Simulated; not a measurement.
# ZrO2 (P2_1/c): the equilibrium volume, part 2 of 2

At what volume is ZrO2 (P2_1/c) free of pressure?

DFT PBE, scalar-relativistic, plane waves, PAW. Earlier steps stand in the parts before.

## Step 3: Full relaxation

input.yaml

```yaml
crystal:
  lattice:
    - [5.1539878368, 0.0, 0.0]
    - [0.0, 5.22810872, 0.0]
    - [-0.8738660202, 0.0, 5.2575678148]
  atoms:
    - { symbol: Zr, position: [0.72369083, 0.95785343, 0.79040241] }
    - { symbol: Zr, position: [0.72369083, 0.54214657, 0.29040241] }
    - { symbol: Zr, position: [0.27630917, 0.45785343, 0.70959759] }
    - { symbol: Zr, position: [0.27630917, 0.04214657, 0.20959759] }
    - { symbol: O, position: [0.0692086, 0.16628806, 0.84382813] }
    - { symbol: O, position: [0.0692086, 0.33371194, 0.34382813] }
    - { symbol: O, position: [0.55069697, 0.25742044, 0.02139567] }
    - { symbol: O, position: [0.44930303, 0.75742044, 0.47860433] }
    - { symbol: O, position: [0.55069697, 0.24257956, 0.52139567] }
    - { symbol: O, position: [0.44930303, 0.74257956, 0.97860433] }
    - { symbol: O, position: [0.9307914, 0.66628806, 0.65617187] }
    - { symbol: O, position: [0.9307914, 0.83371194, 0.15617187] }
basis:
  ecutwfc: 420
kpoints:
  mp_grid: { grid: [4, 4, 4] }
hamiltonian:
  xc: pbe
scf:
  occupations: { method: gaussian, width: 0.02 }
output:
  forces: true
  stress: true
  eigenvalues: true
  write_density: true
  write_potential: true
  elf: true
  volumetric_format: npy
relax:
  adjacent_minimum: "off"
  f_tol: 0.005
  max_steps: 80
  cell: { stress_tol: 0.05 }
```

The run is started by

```bash
> dft run input.yaml --threads 8 --pin off --max-ram 16384MiB --backend cpu --events-out ev --progress --plain --runs-dir out
```

The program printed:

```text
Warning: RAYON_NUM_THREADS=8 ignored (pool sized by the plan → 8); use --threads N
Engine: dft, aarch64-unknown-linux-gnu
Pseudopotentials: kind: paw
Pseudopotential: Zr, paw, valence charge 12, recommended cutoff 420 eV (normal), Zr.paw
Pseudopotential: O, paw, valence charge 6, recommended cutoff 420 eV (normal), O.paw
Functional definition: PBE
  parameter kappa = 0.804
  parameter beta = 0.06672455060314922
  exchange = pbe_x(kappa = kappa, mu = beta*pi^2/3)
  correlation = pbe_c(beta = beta)
Crystal: 12 atoms, lattice volume = 141.668 Å³
Basis set: ecut = 420 eV, 2769 PW (Γ), exchange–correlation on 72×72×72 points (8 copies of the dense FFT grid, shifted against one another)
Bands: 60, of which v1, the nominal top of the filled ones, is band 48 counted from 1 (47 counted from 0)
Symmetry: 4 space group operations
Space group: P21/c (ITA 14), of the structure as read, at distance tolerance 5.2e-5 Å
k-points: 30 of 64
Non-local potential: Zr, projectors of the file, l = 0: 3, l = 1: 2, l = 2: 2, l = 3: 2
Non-local potential: O, projectors of the file, l = 0: 2, l = 1: 2, l = 2: 1
PAW form: soft (Blöchl's): semilocal exchange-correlation on the pseudo side does not see the compensation charge
PAW one-centre angular grid: Zr, 590 points (default); XC on 64 Gauss nodes
PAW one-centre angular grid: O, 110 points (default); XC on 64 Gauss nodes
Initial density: superposition of atomic densities (neutral atoms: chi_scale 0, normalization atom), corrected by the library's trained network
Initial wavefunctions: pseudopotential atomic-orbital guess
Functional: x = pbe(κ = 0.804, μ = 0.2195149727645171), c = pbe(β = 0.06672455060314922)
SCF iter   1: F=—  HF=-21296.107152 eV  |F-HF|=—  |Δ(HF+E_count)|=         —  Δρ=3.46e-3  dr2=5.59e-3  ethr=1.77e-3  ⟨swp⟩=5.3  Hψ=6725  notcnv=0  defer=11
preconditioner: auto → Resta (q_TF=auto, 2.557 Å⁻¹)  ε∞=4.1  [insulator: Δε(μ)=3.654 eV  Ē_g=16.681 eV  σ=0.020 eV  W_gap=1.00  n_scr=34 (ndim 8)  ℏωp=29.3 eV  f_vac=0.028  D(μ)=0.00/eV (n_scr^D=0)  ε∞_Penn≈4.1]
SCF iter   2: F=—  HF=-21296.107788 eV  |F-HF|=—  |Δ(HF+E_count)|=   6.35e-4  Δρ=1.80e-3  dr2=1.13e-3  ethr=5.82e-6  ⟨swp⟩=2.0  Hψ=3683  notcnv=0  defer=184
SCF iter   3: F=—  HF=-21296.108758 eV  |F-HF|=—  |Δ(HF+E_count)|=   9.70e-4  Δρ=7.28e-4  dr2=3.07e-4  ethr=1.18e-6  ⟨swp⟩=2.0  Hψ=2489  notcnv=0  defer=184
SCF iter   4: F=—  HF=-21296.108997 eV  |F-HF|=—  |Δ(HF+E_count)|=   2.38e-4  Δρ=9.23e-5  dr2=6.85e-6  ethr=3.19e-7  ⟨swp⟩=2.0  Hψ=2569  notcnv=0  defer=184
SCF iter   5: F=—  HF=-21296.108950 eV  |F-HF|=—  |Δ(HF+E_count)|=   4.63e-5  Δρ=5.47e-5  dr2=3.39e-6  ethr=7.14e-9  ⟨swp⟩=2.0  Hψ=2936  notcnv=0  defer=184
SCF iter   6: F=—  HF=-21296.108950 eV  |F-HF|=—  |Δ(HF+E_count)|=   2.18e-7  Δρ=1.49e-5  dr2=3.04e-7  ethr=3.53e-9  ⟨swp⟩=2.0  Hψ=2456  notcnv=0  defer=184
SCF iter   7: F=-21296.108950 eV  HF=-21296.108950 eV  |F-HF|=2.67e-8  |Δ(HF+E_count)|=   1.43e-7  Δρ=4.03e-6  dr2=2.31e-8  ethr=1.04e-10  ⟨swp⟩=14.3  Hψ=11997  notcnv=0
SCF 1 converged in 7 iterations: F = -21296.108950 eV  dr2 = 2.31e-8
relax step   1: F+E_penalty+E_count = -21296.10895024 eV  Δ(F+E_penalty+E_count) = +0.000e0 eV  max|allowed force component| = 3.313e-2 eV/Å  Δτ_max = 0.0000 Å  P = +3.389 GPa  Ω = 141.668 Å³  (7 SCF iters, dr2 threshold 1.00e-7 eV, accepted)
Crystal: 12 atoms, lattice volume = 144.337 Å³
Basis set: ecut = 420 eV, 2845 PW (Γ), exchange–correlation on 72×72×72 points (8 copies of the dense FFT grid, shifted against one another)
Initial density: handed on by an earlier stage of this run
Initial wavefunctions: those handed on with the density
iter 1 solved again at ethr=9.74e-6 eV; its pass at ethr=3.10e-3 eV (dr2=9.35e-3 eV) is discarded
SCF iter   1: F=—  HF=-21296.121675 eV  |F-HF|=—  |Δ(HF+E_count)|=         —  Δρ=2.76e-3  dr2=9.30e-3  ethr=9.74e-6  ⟨swp⟩=2.9  Hψ=8008  notcnv=0  defer=2
preconditioner: auto → Resta (q_TF=auto, 2.549 Å⁻¹)  ε∞=4.1  [insulator: Δε(μ)=3.603 eV  Ē_g=16.570 eV  σ=0.020 eV  W_gap=1.00  n_scr=36 (ndim 8)  ℏωp=29.0 eV  f_vac=0.033  D(μ)=0.00/eV (n_scr^D=0)  ε∞_Penn≈4.1]
SCF iter   2: F=—  HF=-21296.119566 eV  |F-HF|=—  |Δ(HF+E_count)|=   2.11e-3  Δρ=9.82e-4  dr2=1.75e-3  ethr=9.68e-6  ⟨swp⟩=2.0  Hψ=3109  notcnv=0  defer=6
SCF iter   3: F=—  HF=-21296.119333 eV  |F-HF|=—  |Δ(HF+E_count)|=   2.33e-4  Δρ=5.37e-4  dr2=5.68e-4  ethr=1.82e-6  ⟨swp⟩=2.2  Hψ=2369  notcnv=0  defer=6
SCF iter   4: F=—  HF=-21296.119247 eV  |F-HF|=—  |Δ(HF+E_count)|=   8.61e-5  Δρ=1.25e-4  dr2=2.49e-5  ethr=5.91e-7  ⟨swp⟩=2.0  Hψ=2632  notcnv=0  defer=6
SCF iter   5: F=—  HF=-21296.119271 eV  |F-HF|=—  |Δ(HF+E_count)|=   2.39e-5  Δρ=5.25e-5  dr2=3.48e-6  ethr=2.59e-8  ⟨swp⟩=2.0  Hψ=2624  notcnv=0  defer=6
SCF iter   6: F=—  HF=-21296.119272 eV  |F-HF|=—  |Δ(HF+E_count)|=   9.42e-7  Δρ=3.26e-5  dr2=1.39e-6  ethr=1.25e-9  ⟨swp⟩=13.3  Hψ=14330  notcnv=0
SCF iter   7: F=-21296.119272 eV  HF=-21296.119272 eV  |F-HF|=5.98e-8  |Δ(HF+E_count)|=   1.78e-7  Δρ=1.29e-5  dr2=2.26e-7  ethr=1.25e-9  ⟨swp⟩=9.1  Hψ=11098  notcnv=0
SCF 2 converged in 7 iterations: F = -21296.119272 eV  dr2 = 2.26e-7
relax step   2: F+E_penalty+E_count = -21296.11927182 eV  Δ(F+E_penalty+E_count) = -1.032e-2 eV  max|allowed force component| = 3.781e-2 eV/Å  Δτ_max = 0.0046 Å  P = -0.800 GPa  Ω = 144.337 Å³  energy of the carried Pulay correction = -1.097e-2 eV  (7 SCF iters, dr2 threshold 1.20e-6 eV, accepted)
Crystal: 12 atoms, lattice volume = 143.874 Å³
Basis set: ecut = 420 eV, 2835 PW (Γ), exchange–correlation on 72×72×72 points (8 copies of the dense FFT grid, shifted against one another)
iter 1 solved again at ethr=3.55e-7 eV; its pass at ethr=3.10e-3 eV (dr2=3.41e-4 eV) is discarded
SCF iter   1: F=—  HF=-21296.123004 eV  |F-HF|=—  |Δ(HF+E_count)|=         —  Δρ=5.29e-4  dr2=3.11e-4  ethr=3.55e-7  ⟨swp⟩=2.4  Hψ=7604  notcnv=0
preconditioner: auto → Resta (q_TF=auto, 2.550 Å⁻¹)  ε∞=4.1  [insulator: Δε(μ)=3.604 eV  Ē_g=16.596 eV  σ=0.020 eV  W_gap=1.00  n_scr=36 (ndim 8)  ℏωp=29.0 eV  f_vac=0.029  D(μ)=0.00/eV (n_scr^D=0)  ε∞_Penn≈4.1]
SCF iter   2: F=—  HF=-21296.122869 eV  |F-HF|=—  |Δ(HF+E_count)|=   1.35e-4  Δρ=2.42e-4  dr2=7.94e-5  ethr=3.24e-7  ⟨swp⟩=2.0  Hψ=2576  notcnv=0
SCF iter   3: F=—  HF=-21296.122865 eV  |F-HF|=—  |Δ(HF+E_count)|=   4.19e-6  Δρ=1.26e-4  dr2=2.28e-5  ethr=8.27e-8  ⟨swp⟩=2.2  Hψ=2557  notcnv=0
SCF iter   4: F=-21296.122866 eV  HF=-21296.122866 eV  |F-HF|=8.26e-7  |Δ(HF+E_count)|=   4.86e-7  Δρ=2.87e-5  dr2=1.13e-6  ethr=1.25e-9  ⟨swp⟩=10.4  Hψ=13972  notcnv=0
SCF 3 converged in 4 iterations: F = -21296.122866 eV  dr2 = 1.13e-6
relax step   3: F+E_penalty+E_count = -21296.12286634 eV  Δ(F+E_penalty+E_count) = -3.595e-3 eV  max|allowed force component| = 3.551e-2 eV/Å  Δτ_max = 0.0047 Å  P = -0.115 GPa  Ω = 143.874 Å³  energy of the carried Pulay correction = -9.080e-3 eV  (4 SCF iters, dr2 threshold 1.20e-6 eV, accepted)
[... 11 lines left out ...]
relax step   4: F+E_penalty+E_count = -21296.12055004 eV  Δ(F+E_penalty+E_count) = +2.316e-3 eV  max|allowed force component| = 1.718e-1 eV/Å  Δτ_max = 0.0251 Å  P = +0.168 GPa  Ω = 144.048 Å³  energy of the carried Pulay correction = -9.789e-3 eV  (6 SCF iters, dr2 threshold 2.11e-7 eV, rejected (line search))
[... 14 lines left out ...]
relax step   5: F+E_penalty+E_count = -21296.12424397 eV  Δ(F+E_penalty+E_count) = -1.378e-3 eV  max|allowed force component| = 3.208e-2 eV/Å  Δτ_max = 0.0123 Å  P = +0.128 GPa  Ω = 143.868 Å³  energy of the carried Pulay correction = -9.055e-3 eV  (9 SCF iters, accepted)
[... 12 lines left out ...]
relax step   6: F+E_penalty+E_count = -21296.12402438 eV  Δ(F+E_penalty+E_count) = +2.196e-4 eV  max|allowed force component| = 1.572e-2 eV/Å  Δτ_max = 0.0451 Å  P = -0.061 GPa  Ω = 144.172 Å³  energy of the carried Pulay correction = -1.029e-2 eV  (7 SCF iters, dr2 threshold 1.15e-7 eV, accepted)
[... 10 lines left out ...]
relax step   7: F+E_penalty+E_count = -21296.12451231 eV  Δ(F+E_penalty+E_count) = -4.879e-4 eV  max|allowed force component| = 4.849e-3 eV/Å  Δτ_max = 0.0094 Å  P = +0.011 GPa  Ω = 144.122 Å³  energy of the carried Pulay correction = -1.009e-2 eV  (6 SCF iters, dr2 threshold 6.58e-8 eV, accepted)
[... 10 lines left out ...]
relax step   8: F+E_penalty+E_count = -21296.13568489 eV  Δ(F+E_penalty+E_count) = -1.117e-2 eV  max|allowed force component| = 4.249e-3 eV/Å  Δτ_max = 0.0000 Å  P = +0.148 GPa  Ω = 144.122 Å³  stress off target by 1.91e-1 GPa  SCF on the basis re-selected at this cell (its energy is not comparable with the rows above)  (6 SCF iters)
[... 9 lines left out ...]
relax step   9: F+E_penalty+E_count = -21296.13531399 eV  Δ(F+E_penalty+E_count) = +3.709e-4 eV  max|allowed force component| = 9.793e-4 eV/Å  Δτ_max = 0.0012 Å  P = +0.004 GPa  Ω = 144.228 Å³  energy of the carried Pulay correction = -4.318e-4 eV  (4 SCF iters, dr2 threshold 9.13e-8 eV, accepted)
iter 1 solved again at ethr=9.93e-9 eV; its pass at ethr=3.10e-3 eV (dr2=9.53e-6 eV) is discarded
SCF iter   1: F=—  HF=-21296.135721 eV  |F-HF|=—  |Δ(HF+E_count)|=         —  Δρ=1.25e-5  dr2=5.81e-8  ethr=9.93e-9  ⟨swp⟩=4.0  Hψ=12884  notcnv=0
preconditioner: auto → Resta (q_TF=auto, 2.549 Å⁻¹)  ε∞=4.1  [insulator: Δε(μ)=3.646 eV  Ē_g=16.596 eV  σ=0.020 eV  W_gap=1.00  n_scr=36 (ndim 8)  ℏωp=29.0 eV  f_vac=0.030  D(μ)=0.00/eV (n_scr^D=0)  ε∞_Penn≈4.1]
SCF iter   2: F=—  HF=-21296.135671 eV  |F-HF|=—  |Δ(HF+E_count)|=   4.92e-5  Δρ=6.23e-6  dr2=2.37e-8  ethr=6.05e-11  ⟨swp⟩=2.0  Hψ=3240  notcnv=0
SCF iter   3: F=—  HF=-21296.135672 eV  |F-HF|=—  |Δ(HF+E_count)|=   3.40e-7  Δρ=2.73e-6  dr2=8.68e-9  ethr=2.47e-11  ⟨swp⟩=2.0  Hψ=2647  notcnv=0
SCF iter   4: F=—  HF=-21296.135672 eV  |F-HF|=—  |Δ(HF+E_count)|=   4.38e-9  Δρ=9.22e-7  dr2=9.19e-10  ethr=9.04e-12  ⟨swp⟩=2.0  Hψ=2672  notcnv=0
SCF iter   5: F=—  HF=-21296.135672 eV  |F-HF|=—  |Δ(HF+E_count)|=   2.54e-9  Δρ=3.90e-7  dr2=1.20e-10  ethr=1.00e-12  ⟨swp⟩=4.3  Hψ=8855  notcnv=0
SCF iter   6: F=-21296.135672 eV  HF=-21296.135672 eV  |F-HF|=2.91e-11  |Δ(HF+E_count)|=   1.11e-9  Δρ=1.73e-7  dr2=3.79e-11  ethr=1.00e-12  ⟨swp⟩=6.0  Hψ=8091  notcnv=0
SCF 10 converged in 6 iterations: F = -21296.135672 eV  dr2 = 3.79e-11
relax step  10: F+E_penalty+E_count = -21296.13567181 eV  Δ(F+E_penalty+E_count) = -3.578e-4 eV  max|allowed force component| = 9.767e-4 eV/Å  Δτ_max = 0.0000 Å  P = +0.006 GPa  Ω = 144.228 Å³  stress off target by 1.16e-2 GPa  SCF on the basis re-selected at this cell (its energy is not comparable with the rows above)  (6 SCF iters)
basis re-selected at this cell: Δ(F+E_penalty+E_count) = -3.578e-4 eV, ΔP = +0.003 GPa vs the last step (what re-selecting the basis moved, of the pressure what is left beyond the Pulay correction that the steps carried, after the strain that the cell walked since its last selection, with what the two solves' SCF thresholds leave and, on support functions, any second-order correction that the steps lacked; it is no measure of the basis error at this ecutwfc). This SCF's stress stands 1.16e-2 GPa from its target on what of the cell is left free (relax.cell.stress_tol is 5.00e-2 GPa) and its largest allowed force component is 9.77e-4 eV/Å (relax.f_tol is 5.00e-3 eV/Å): within both
SCF converged after 6 iterations
Free energy (F): -21296.135672 eV
Harris-Foulkes:  -21296.135672 eV  (|F-HF|=2.91e-11)
Internal energy: -21296.135672 eV  (E = F + TS)
E sigma→0 (E₀):  -21296.135672 eV
Fermi energy:    11.961434 eV
--- Per-component energies (eV) ---
  E_band       = -398.021611
  E_kinetic    = 2744.118422
  E_local      = -5166.358012  (includes V_loc(G=0)·N_el)
  E_nonlocal   = 685.499684
  E_hartree    = 1733.176478
  E_xc         = -1245.462748
  E_vxc        = -1527.943537  (∫ρ·V_xc dr)
  E_paw        = -13075.259223  (= ΣΔE_a)
  E_vpaw       = -599.710976  (= ΣTr[D̂ρ^β])
  E_aug_tail   = 0.019892  (compensation charges beyond the density's cutoff)
  E_ewald      = -6971.870164
  E_smearing   = -0.000000  (= −TS)
  E_closure    = -0.000000  (closes the sum)
  Σ components = -21296.135672   (vs F -21296.135672, Δ=0.00e0)
--- Forces (eV/Å), atoms counted from 1 ---
  atom   1  Zr     0.00060438     0.00001902     0.00097671
  atom   2  Zr     0.00060438    -0.00001902     0.00097671
  atom   3  Zr    -0.00060438     0.00001902    -0.00097671
  atom   4  Zr    -0.00060438    -0.00001902    -0.00097671
  atom   5  O      0.00056290     0.00013074     0.00021412
  atom   6  O      0.00056290    -0.00013074     0.00021412
  atom   7  O     -0.00067047    -0.00011691     0.00007399
  atom   8  O      0.00067047    -0.00011691    -0.00007399
  atom   9  O     -0.00067047     0.00011691     0.00007399
  atom  10  O      0.00067047     0.00011691    -0.00007399
  atom  11  O     -0.00056290     0.00013074    -0.00021412
  atom  12  O     -0.00056290    -0.00013074    -0.00021412
  max |Σ_I F_I| component: 2.17e-19 eV/Å
--- Stress (GPa, compression-positive) ---
        0.009098       0.000000      -0.003264
        0.000000       0.002541       0.000000
       -0.003264       0.000000       0.007237
  P = ⅓ Tr σ = 0.0063 GPa (0.063 kbar)
--- Band table (eV; the first three rows and the last of 30) ---
  k-point 0: bands = ["-37.4699", "-37.4133", "-37.4081", "-37.4064", "-16.0496", "-15.9938", "-15.9881", "-15.6945", "-15.5941", "-15.5477", "-15.4933", "-15.4596", "-15.4260", "-15.4092", "-15.3599", "-15.2856", "-7.3587", "-6.3893", "-6.2087", "-6.1802", "-5.6744", "-5.6047", "-5.4178", "-5.3066", "5.2361", "5.2556", "5.7008", "5.8358", "5.8390", "6.1840", "6.9388", "7.1380", "7.4318", "7.5625", "7.6769", "7.6798", "8.2768", "8.3918", "8.4146", "8.4218", "8.5895", "9.0251", "9.0461", "9.3264", "9.5784", "9.5833", "9.9488", "10.1382", "14.1890", "14.4071", "14.7413", "15.0208", "15.0734", "15.4071", "15.5186", "15.8377", "15.8913", "16.3106", "16.4677", "16.5539"]
  k-point 1: bands = ["-37.4615", "-37.4208", "-37.4080", "-37.4074", "-15.9976", "-15.9419", "-15.9106", "-15.7454", "-15.6773", "-15.5067", "-15.5058", "-15.4813", "-15.4317", "-15.3982", "-15.3711", "-15.3666", "-7.1321", "-6.3249", "-6.2152", "-6.1547", "-5.7475", "-5.6756", "-5.5276", "-5.3739", "5.3961", "5.5363", "5.8212", "5.9516", "6.2089", "6.4174", "6.7699", "7.0365", "7.0919", "7.5388", "7.6601", "7.7909", "7.9735", "8.1594", "8.2147", "8.4897", "8.6974", "8.8180", "8.9650", "9.2741", "9.5046", "9.5473", "9.7791", "9.8886", "14.2354", "14.4543", "14.5113", "14.9010", "15.3871", "15.4333", "15.7598", "15.8512", "16.0368", "16.0984", "16.6018", "16.9878"]
  k-point 2: bands = ["-37.4410", "-37.4410", "-37.4079", "-37.4079", "-15.8679", "-15.8679", "-15.8328", "-15.8328", "-15.6854", "-15.6854", "-15.4583", "-15.4583", "-15.4499", "-15.4499", "-15.3892", "-15.3892", "-6.5998", "-6.5998", "-6.2001", "-6.2001", "-5.7126", "-5.7126", "-5.5691", "-5.5691", "5.7664", "5.7664", "6.1405", "6.1405", "6.4862", "6.4862", "6.8005", "6.8005", "7.1713", "7.1713", "7.4614", "7.4614", "7.8637", "7.8637", "8.3750", "8.3750", "8.6744", "8.6744", "9.1100", "9.1100", "9.4168", "9.4168", "9.6765", "9.6765", "14.3741", "14.3741", "14.6010", "14.6010", "15.5031", "15.5031", "15.9351", "15.9351", "16.0884", "16.0884", "16.8245", "16.8245"]
  k-point 29: bands = ["-37.4324", "-37.4324", "-37.4163", "-37.4163", "-16.0111", "-16.0111", "-15.9645", "-15.9645", "-15.5040", "-15.5040", "-15.4274", "-15.4274", "-15.4119", "-15.4119", "-15.3452", "-15.3452", "-6.6817", "-6.6817", "-6.4465", "-6.4465", "-5.5177", "-5.5177", "-5.4247", "-5.4247", "5.9973", "5.9973", "6.2545", "6.2545", "6.4344", "6.4344", "6.7830", "6.7830", "7.5102", "7.5102", "7.5541", "7.5541", "7.9576", "7.9576", "8.0901", "8.0901", "8.6671", "8.6671", "8.9625", "8.9625", "9.1738", "9.1738", "9.4660", "9.4660", "14.1488", "14.1488", "14.6985", "14.6985", "15.1309", "15.1309", "15.4226", "15.4226", "16.1323", "16.1323", "16.2088", "16.2088"]
--- Relaxed structure (8 steps of the walk, 7 accepted, 2 SCFs on fresh bases) ---
  F+E_penalty+E_count = -21296.13567181 eV   max|allowed force component| = 9.767e-4 eV/Å   (the final SCF, on the basis selected at the relaxed cell)
  cell:  # Å, volume = 144.2276 Å³
    - [5.189566387492438, 2.6615171944390744e-18, -0.011986407845115997]
    - [2.6997931879707722e-18, 5.242080104047074, -9.746436368960071e-18]
    - [-0.8921257137770157, -1.0252619171044272e-17, 5.3037415066782865]
  atoms:
    - { symbol: Zr, position: [0.7242321902571365, 0.9562064285944601, 0.7899661605283151] }
    - { symbol: Zr, position: [0.7242321902571365, 0.5437935714055399, 0.2899661605283152] }
    - { symbol: Zr, position: [0.2757678097428637, 0.4562064285944602, 0.7100338394716849] }
    - { symbol: Zr, position: [0.2757678097428636, 0.04379357140553985, 0.21003383947168486] }
    - { symbol: O, position: [0.0649840482124838, 0.1736495588639691, 0.8500018159551286] }
    - { symbol: O, position: [0.0649840482124838, 0.3263504411360309, 0.35000181595512836] }
    - { symbol: O, position: [0.5490158773470487, 0.25675401499734213, 0.024469324082440354] }
    - { symbol: O, position: [0.4509841226529512, 0.7567540149973422, 0.4755306759175597] }
    - { symbol: O, position: [0.5490158773470487, 0.24324598500265796, 0.5244693240824405] }
    - { symbol: O, position: [0.4509841226529513, 0.743245985002658, 0.9755306759175599] }
    - { symbol: O, position: [0.9350159517875164, 0.6736495588639693, 0.6499981840448719] }
    - { symbol: O, position: [0.9350159517875165, 0.8263504411360313, 0.1499981840448718] }
```

Run time: 39 s. Hardware: 8 threads of Arm Neoverse V1, shared host; peak memory 0.83 GiB.

Relaxation path:

```tsv
step	energy from step 1 (meV/atom)	largest force component (eV/Å)	pressure (GPa)	volume (Å³/atom)
1	0.0	0.033	3.39	11.806
2	-0.9	0.038	-0.80	12.028
3	-1.2	0.036	-0.11	11.990
4	-1.0	0.172	0.17	12.004
5	-1.3	0.032	0.13	11.989
6	-1.3	0.016	-0.06	12.014
7	-1.3	0.005	0.01	12.010
8	-2.2	0.004	0.15	12.010
9	-2.2	0.001	0.00	12.019
10	-2.2	0.001	0.01	12.019
```

Step 1 is the start. Step 4 was tried and not accepted. Step 8 repeats a cell on a basis chosen anew, so the energy can jump there without a move. Step 10 repeats the geometry before it on a plane-wave basis chosen anew for the final cell, which leaves the energy as it was.

This gives: volume 12.019 Å³/atom, pressure 0.01 GPa, mesh gap 3.65 eV.

## Step 4: The cell, before and after

How the cell compares, before and after:

| cell as typed | before | after | change |
| --- | --- | --- | --- |
| a (Å) | 5.154 | 5.190 | +0.7 % |
| b (Å) | 5.228 | 5.242 | +0.3 % |
| c (Å) | 5.330 | 5.378 | +0.9 % |
| β (°) | 99.44 | 99.68 | +0.24° |
| volume (Å³/atom) | 11.806 | 12.019 | +1.8 % |
| shortest distance (Å) | 2.056 | 2.058 | +0.1 % |
| space group | P2_1/c | P2_1/c | same |

## Step 5: Results

What follows sums up all 2 parts. Changes of volume or cell count from the first structure of part 1.

| quantity | value |
| --- | --- |
| volume | 12.019 Å³/atom |
| pressure | 0.01 GPa |
| conventional cell | a = 5.190 Å, b = 5.242 Å, c = 5.378 Å, α = 90.00°, β = 99.68°, γ = 90.00° |
| gap on the mesh | 3.65 eV |

In words: From the first run shown, the volume went from 11.81 to 12.02 Å³/atom (+1.8 %) in 2 runs, where the pressure is zero within 0.01 GPa.

These are semilocal Kohn-Sham gaps, which aren't the measured quantity. Such gaps usually fall short of the measured ones.
